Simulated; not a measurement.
# AlP (F-43m): notebook

The runs below take AlP through single point, with PBE, HSE06, PBE0.

Everything below comes from runs of the program. Logs are shortened: lines on timing, memory, paths and dates and some standing lists are left out, and cuts for length are marked.

**Experimental background.**

A printed reference work, data compilation reports, for a bulk crystal of AlP at 4.2 K: band gap 2.505 eV (indirect).

The runs below are set against these values where they give the same quantity.

**1. Starting point**

It takes space group F-43m (No. 216, cubic). Conventional cell: a = 5.451 Å, b = 5.451 Å, c = 5.451 Å, α = 90.00°, β = 90.00°, γ = 90.00°. Around P (site symmetry -43m) lie 4 Al at 2.36 Å. Al (site symmetry -43m) has 4 P at 2.36 Å as nearest neighbours.

**2. Single point, PBE**

Contents of input.yaml:

```yaml
crystal:
  lattice:
    - [0.0, 2.7255, 2.7255]
    - [2.7255, 0.0, 2.7255]
    - [2.7255, 2.7255, 0.0]
  atoms:
    - { symbol: P, position: [0.75, 0.75, 0.75] }
    - { symbol: Al, position: [0.0, 0.0, 0.0] }
kpoints:
  mp_grid: { grid: [6, 6, 6] }
scf:
  occupations: { method: fermi_dirac, width: 0.05 }
hamiltonian:
  xc: pbe
  pseudopotentials: { kind: all_electron, datasets: crystal }
output:
  forces: true
  stress: true
  eigenvalues: true
```

Potentials or basis: all-electron PAW datasets made for the crystal.

Command:

```
dft run input.yaml --threads 1 --pin off --max-ram 3072MiB --backend cpu --events-out ev --progress --plain --runs-dir out
```

What it wrote:

```text
Warning: RAYON_NUM_THREADS=1 ignored (pool sized by the plan → 1); use --threads N
hamiltonian.pseudopotentials.datasets: crystal makes datasets for this crystal and solves the spheres of its atoms anew in each pass: cutoff 180.0 eV, the density's 1080.0 eV; for an error of 0.50 meV an atom under PBE, 1.0 meV for the cell; an energy difference from a run of another recipe may be off by several times the error for the cell, under r2SCAN by more, where some 0.1 meV an atom stays at smaller errors; Al in spheres of 1.111 Å, 3 of its electrons in bands, 8 on its site; P in spheres of 1.244 Å, 5 of its electrons in bands; only band paths and densities of states list, in semicore columns, the levels of the semicore shells that are solved separately: 2s of Al, 2p of Al
Engine: dft, aarch64-unknown-linux-gnu
Pseudopotentials: kind: all_electron
Pseudopotential: P, paw, valence charge 5, recommended cutoff 180 eV (normal), crystal/all_electron/pbe/scalar/gaussian/P, Koelling and Harmon's equation, gaussian nucleus
Pseudopotential: Al, paw, valence charge 11, recommended cutoff 180 eV (normal), crystal/all_electron/pbe/scalar/gaussian/Al, Koelling and Harmon's equation, gaussian nucleus
Functional definition: PBE
  parameter kappa = 0.804
  parameter beta = 0.06672455060314922
  exchange = pbe_x(kappa = kappa, mu = beta*pi^2/3)
  correlation = pbe_c(beta = beta)
Crystal: 2 atoms, lattice volume = 40.492 Å³
Basis set: ecut = 180 eV, 229 PW (Γ), exchange–correlation on 48×48×48 points (8 copies of the dense FFT grid, shifted against one another)
Bands: 8, of which v1, the nominal top of the filled ones, is band 4 counted from 1 (3 counted from 0)
Symmetry: 24 space group operations
Space group: F-43m (ITA 216), of the structure as read, at distance tolerance 3.4e-5 Å
k-points: 16 of 216 (time reversal used)
Non-local potential: P, projectors of the file, l = 0: 1, l = 1: 1
Non-local potential: Al, projectors of the file, l = 0: 1, l = 1: 1
PAW form: soft (Blöchl's): semilocal exchange-correlation on the pseudo side does not see the compensation charge
PAW one-centre angular grid: P, 110 points (default); XC on its mesh's 1959 points in the sphere
PAW one-centre angular grid: Al, 110 points (default); XC on its mesh's 1933 points in the sphere
Initial density: superposition of atomic densities (neutral atoms: chi_scale 0, normalization atom)
Initial wavefunctions: pseudopotential atomic-orbital guess
Functional: x = pbe(κ = 0.804, μ = 0.2195149727645171), c = pbe(β = 0.06672455060314922)
iter 1 solved again at ethr=1.58e-2 eV; its pass at ethr=1.00e-1 eV (dr2=1.27e0 eV) is discarded
SCF iter   1: F=—  HF=-15918.017803 eV  |F-HF|=—  |Δ(HF+E_count)|=         —  Δρ=4.79e-2  dr2=1.29e0  ethr=1.58e-2  ⟨swp⟩=2.7  Hψ=763  notcnv=0
preconditioner: auto → none  [insulator: Δε(μ)=2.209 eV  Ē_g=10.336 eV  σ=0.050 eV  W_gap=1.00  n_scr=8 (ndim 8)  ℏωp=16.5 eV  f_vac=0.000  D(μ)=0.00/eV (n_scr^D=0)  ε∞_Penn≈3.6]
iter 2 solved again at ethr=1.17e-3 eV; its pass at ethr=1.58e-2 eV (dr2=9.34e-2 eV) is discarded
SCF iter   2: F=—  HF=-15917.729083 eV  |F-HF|=—  |Δ(HF+E_count)|=   2.89e-1  Δρ=1.87e-2  dr2=9.83e-2  ethr=1.17e-3  ⟨swp⟩=2.4  Hψ=538  notcnv=0
SCF iter   3: F=—  HF=-15917.741532 eV  |F-HF|=—  |Δ(HF+E_count)|=   1.24e-2  Δρ=5.69e-3  dr2=1.06e-2  ethr=1.17e-3  ⟨swp⟩=2.0  Hψ=256  notcnv=0
SCF iter   4: F=—  HF=-15917.745101 eV  |F-HF|=—  |Δ(HF+E_count)|=   3.57e-3  Δρ=6.34e-4  dr2=1.57e-4  ethr=1.32e-4  ⟨swp⟩=2.1  Hψ=301  notcnv=0
SCF iter   5: F=—  HF=-15917.746585 eV  |F-HF|=—  |Δ(HF+E_count)|=   1.48e-3  Δρ=2.44e-4  dr2=1.50e-5  ethr=1.97e-6  ⟨swp⟩=3.0  Hψ=342  notcnv=0
SCF iter   6: F=—  HF=-15917.746613 eV  |F-HF|=—  |Δ(HF+E_count)|=   2.77e-5  Δρ=6.37e-5  dr2=3.51e-7  ethr=1.88e-7  ⟨swp⟩=2.3  Hψ=197  notcnv=0
SCF iter   7: F=-15917.746616 eV  HF=-15917.746616 eV  |F-HF|=1.49e-8  |Δ(HF+E_count)|=   3.31e-6  Δρ=1.41e-5  dr2=5.71e-8  ethr=4.38e-9  ⟨swp⟩=3.0  Hψ=255  notcnv=0
SCF 1 converged in 7 iterations: F = -15917.746594 eV  dr2 = 5.71e-8
  Residual-converged pass: ⟨swp⟩=3.5  Hψ=262  notcnv=0  max |occ|·‖R‖ = 4.6e-6 eV (tolerance 5.3e-6 eV)  dr2=5.96e-8  dr2_onsite=3.06e-8  max |Δocc| = 8.3e-13
SCF converged after 7 iterations
Free energy (F): -15917.746594 eV
Harris-Foulkes:  -15917.746594 eV  (|F-HF|=1.49e-8)
Internal energy: -15917.746594 eV  (E = F + TS)
E sigma→0 (E₀):  -15917.746594 eV
Past the cutoff: the bands carry plane waves up to 1.75 times it, of which those up to 1.5 times it add -0.000391 eV an atom, each by itself; the spheres take 0.000208 eV an atom off the energy for waves past 1.75 times it
By the cutoff:   a pressure is off by up to 0.007 GPa (1.2 times the spheres' own share and the shells' term, over an atom's volume, and 0.004 GPa: a bound that held against runs at twice the plane waves)
Past the cutoffs: a stress includes 0.0008 GPa for waves and charges beyond them, in addition to the slope of what the spheres take
In the spheres:  the bands' charges fall short by 3.2e-7 e at most (sound up to 1e-3), those of shells solved beside the bands by 9.1e-8 e (sound up to 5e-4)
Fermi energy:    7.129983 eV
--- Per-component energies (eV) ---
  E_band       = 15.119979
  E_kinetic    = 91.270233
  E_local      = -1230.718870  (includes V_loc(G=0)·N_el)
  E_nonlocal   = 11.907961
  E_hartree    = 565.818001
  E_xc         = -79.008813
  E_vxc        = -101.072258  (∫ρ·V_xc dr)
  E_paw        = -17242.238520  (= ΣΔE_a)
  E_vpaw       = -2853.791124  (= ΣTr[D̂ρ^β])
  E_ewald      = -1000.661531
  E_smearing   = -0.000000  (= −TS)
  E_closure    = 2965.884946  (closes the sum)
  Σ components = -15917.746594   (vs F -15917.746594, Δ=1.82e-12)
  The terms above E_closure are by the made datasets' own strengths, without shells solved beside the bands.
--- Forces (eV/Å), atoms counted from 1 ---
  atom   1  P      0.00000000    -0.00000000     0.00000000
  atom   2  Al    -0.00000000     0.00000000     0.00000000
  max |Σ_I F_I| component: 1.02e-16 eV/Å
--- Stress (GPa, compression-positive) ---
        2.721823       0.000000      -0.000000
        0.000000       2.721823       0.000000
       -0.000000       0.000000       2.721823
  P = ⅓ Tr σ = 2.7218 GPa (27.218 kbar)
  It holds what live shells' own plane waves past their cutoff add
--- Band table (eV; the first three rows and the last of 16) ---
  k-point 0: bands = ["-5.1899", "6.3445", "6.3445", "6.3445", "9.6882", "10.9087"]
  k-point 1: bands = ["-4.8848", "4.4698", "6.1010", "6.1010", "9.9934", "11.3442"]
  k-point 2: bands = ["-4.0899", "1.9937", "5.7283", "5.7283", "9.4155", "11.3916"]
  k-point 15: bands = ["-2.7915", "1.2883", "3.4215", "3.6644", "9.6593", "10.6630"]
```

Wall time 2.3 s (1 thread of Arm Neoverse V2, shared host); peak memory 0.34 GiB.

What came out:

* Free energy: -15917.7466 eV
* Pressure: 2.7 GPa
* Band gap on the k mesh: 1.57 eV, indirect (least direct gap 3.34 eV)

**3. Single point, HSE06**

input.yaml, as its differences from that of step 2:

```diff
@@ -13,3 +13,3 @@
 hamiltonian:
-  xc: pbe
+  xc: hse06
   pseudopotentials: { kind: all_electron, datasets: crystal }
@@ -18,2 +18 @@
   stress: true
-  eigenvalues: true
```

Potentials or basis: all-electron PAW datasets made for the crystal.

Command:

```
dft run input.yaml --threads 1 --pin off --max-ram 3072MiB --backend cpu --events-out ev --progress --plain --runs-dir out
```

Wall time 98 s (1 thread of Arm Neoverse V2, shared host); peak memory 0.65 GiB.

Results (log left out):

```yaml
Free_energy: -15918.7323 eV
Pressure: 1.3 GPa
Band_gap_on_the_k_mesh: 2.26 eV, indirect (least direct gap 4.29 eV)
```

Levels at points of the mesh, in eV from the valence-band top:
```tsv
k point	band 5	band 6	band 7	band 8	band 9	band 10
(0.00, 0.00, 0.00)	-12.79	0.00	0.00	0.00	4.29	5.51
(0.00, 0.00, -0.50)	-10.92	-6.11	-0.84	-0.84	3.69	5.75
(0.00, -0.50, -0.50)	-10.17	-5.86	-2.33	-2.33	2.26	3.24
```

**4. Single point, PBE0**

input.yaml, as its differences from that of step 3:

```diff
@@ -13,3 +13,3 @@
 hamiltonian:
-  xc: hse06
+  xc: pbe0
   pseudopotentials: { kind: all_electron, datasets: crystal }
```

Potentials or basis: all-electron PAW datasets made for the crystal.

Command:

```
dft run input.yaml --threads 1 --pin off --max-ram 3072MiB --backend cpu --events-out ev --progress --plain --runs-dir out
```

What it wrote:

```text
Warning: RAYON_NUM_THREADS=1 ignored (pool sized by the plan → 1); use --threads N
hamiltonian.pseudopotentials.datasets: crystal makes datasets for this crystal and solves the spheres of its atoms anew in each pass: cutoff 290.0 eV, the density's 1160.0 eV;, for an error of 0.50 meV an atom under PBE, 1.0 meV for the cell; an energy difference from a run of another recipe may be off by several times the error for the cell, under r2SCAN by more, where some 0.1 meV an atom stays at smaller errors; Al in spheres of 1.222 Å, 11 of its electrons in bands; P in spheres of 1.132 Å, 5 of its electrons in bands
[... 2 set-up lines as earlier in the session ...]
Pseudopotential: P, paw, valence charge 5, recommended cutoff 290 eV (normal), crystal/all_electron/pbe/scalar/gaussian/P, Koelling and Harmon's equation, gaussian nucleus
Pseudopotential: Al, paw, valence charge 11, recommended cutoff 290 eV (normal), crystal/all_electron/pbe/scalar/gaussian/Al, Koelling and Harmon's equation, gaussian nucleus
Functional definition: PBE0
  parameter a = 0.25
[... 2 set-up lines as earlier in the session ...]
  exchange = (1 - a)*pbe_x(kappa = kappa, mu = beta*pi^2/3) + a*exact_x
[... 1 set-up line as earlier in the session ...]
Crystal: 2 atoms, lattice volume = 40.492 Å³
[... 52 lines left out ...]
  E_ewald      = -1000.661531
  E_smearing   = -0.000000  (= −TS)
  E_closure    = 3490.789005  (closes the sum)
  Σ components = -15919.079043   (vs F -15919.079043, Δ=1.82e-12)
  The terms above E_closure are by the made datasets' own strengths, without shells solved beside the bands.
--- Forces (eV/Å), atoms counted from 1 ---
  atom   1  P      0.00000000    -0.00000000    -0.00000000
  atom   2  Al    -0.00000000     0.00000000     0.00000000
  max |Σ_I F_I| component: 9.25e-17 eV/Å
--- Stress (GPa, compression-positive) ---
        1.139110       0.000000      -0.000000
        0.000000       1.139110       0.000000
       -0.000000       0.000000       1.139110
  P = ⅓ Tr σ = 1.1391 GPa (11.391 kbar)
--- Band table (eV; the first three rows and the last of 16) ---
  k-point 0: bands = ["-102.8995", "-62.3873", "-62.3873", "-62.3873", "-7.3628", "5.5096", "5.5096", "5.5096", "10.4739", "11.7339"]
  k-point 1: bands = ["-102.8995", "-62.3875", "-62.3874", "-62.3874", "-7.0250", "3.4655", "5.2440", "5.2440", "10.7699", "12.2087"]
  k-point 2: bands = ["-102.8995", "-62.3879", "-62.3875", "-62.3875", "-6.1426", "0.6666", "4.8260", "4.8260", "10.1419", "12.2393"]
  k-point 15: bands = ["-102.8995", "-62.3880", "-62.3879", "-62.3878", "-4.6972", "-0.1197", "2.2662", "2.5583", "10.3085", "11.4447"]
```

It took 99 s on 1 thread of Arm Neoverse V2, shared host; peak memory 0.65 GiB.

Results:

| Item | Value |
| --- | --- |
| Free energy | -15919.0790 eV |
| Pressure | 1.1 GPa |
| Band gap on the k mesh | 2.94 eV, indirect (least direct gap 4.96 eV) |

**5. Summary**

```csv
level,cutoff (eV),gap on the mesh (eV),pressure (GPa)
PBE,180,1.57,2.7
HSE06,290,2.26,1.3
PBE0,290,2.94,1.1
```

Alike in all rows: task single point; potentials or basis all-electron PAW datasets made for the crystal; no spin polarisation; cell as given; k mesh 6 × 6 × 6; smearing fermi-dirac 0.05 eV.

On the cell as given the gap runs from 1.57 eV (PBE) to 2.94 eV (PBE0). The pressure there spans 1.1 GPa (PBE0) to 2.7 GPa (PBE); a positive pressure means that this level wants a larger cell, a negative one a smaller.

Compare energies only between runs with the same functional and basis.

**6. Comparison with measurements**

Step 2. Against the measured gap of AlP, 2.505 eV (indirect; 4.2 K; a printed reference work, data compilation), the calculated 1.57 eV is off by -0.94 eV. The value is that of PBE on a finite k mesh, which can miss the band edges, without temperature or zero-point motion. Semilocal functionals fall short of measured gaps as a rule.

Step 3. A measured gap of AlP is 2.505 eV (indirect; 4.2 K; a printed reference work, data compilation); the calculated 2.26 eV misses it by -0.25 eV. The value is that of HSE06 on a finite k mesh, which can miss the band edges, without temperature or zero-point motion.

Step 4. A measured gap of AlP is 2.505 eV (indirect; 4.2 K; a printed reference work, data compilation); the calculated 2.94 eV misses it by +0.43 eV. The value is that of PBE0 on a finite k mesh, which can miss the band edges, without temperature or zero-point motion.
